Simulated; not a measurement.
# Ga2AsP at several levels of theory

One geometry, relaxed with PBE, and single points on it; plane waves with PAW potentials, scalar-relativistic unless the row names spin-orbit coupling. No spin polarisation. Meshes are on the primitive cell of 4 atoms. Gaps are the least over mesh and band path; pressure is positive in compression. Smearing is Gaussian, 0.02 eV. Stresses of the hybrids are converged loosely, to a few tenths of a GPa.

```yaml
crystal:
  lattice:
    - [1.98816, 1.14787, 6.49807]
    - [-1.98816, 1.14787, 6.49807]
    - [0.00000, -2.29573, 6.49807]
  atoms:
    - { symbol: Ga, position: [0.99746, 0.99746, 0.99746] }
    - { symbol: Ga, position: [0.50264, 0.50264, 0.50264] }
    - { symbol: P, position: [0.62505, 0.62505, 0.62505] }
    - { symbol: As, position: [0.12485, 0.12485, 0.12485] }
```

```csv
level,cutoff (eV),k mesh,gap (eV),pressure (GPa),rough cost with bands (core-min)
HSE06,420,6×6×6,1.59,-2.1,40
```

Task: What does PBE0 give on the same cell?

Result:
```
level cutoff (eV) k mesh gap (eV) pressure (GPa) rough cost with bands (core-min)
 PBE0          420   6×6×6      2.19            -2.3                                40
```

Hardware used for the timed runs behind this: 2 threads of Arm Neoverse V1. The hosts were shared with other jobs. The program was a development build.
